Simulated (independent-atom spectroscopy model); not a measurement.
k-ratios are calculated against notional pure-element standards by Monte Carlo with 8000 tracks; absorption is included, secondary fluorescence is not, and H to Be give no line.

Q: At 25 keV and take-off angle 52.5° a compound of density 5.418 g/cm³ gives the k-ratios K Kα 0.114, Hg Mα 0.824. It holds only these elements. What is its simplest formula?

A: The composition follows by iterating the matrix correction: KHg, with mass fractions K 16.3 %, Hg 83.7 %. The matrix corrections, mass fraction over k-ratio, are K 1.43, Hg 1.02; the escaping fractions of the generated X-rays are K 0.52, Hg 0.65.

Run: 5.1 s of CPU time on 1 thread of Intel(R) Xeon(R) Processor @ 2.60GHz (shared host), peak memory 0.87 GiB. The time includes the standards where they had not yet been cached.
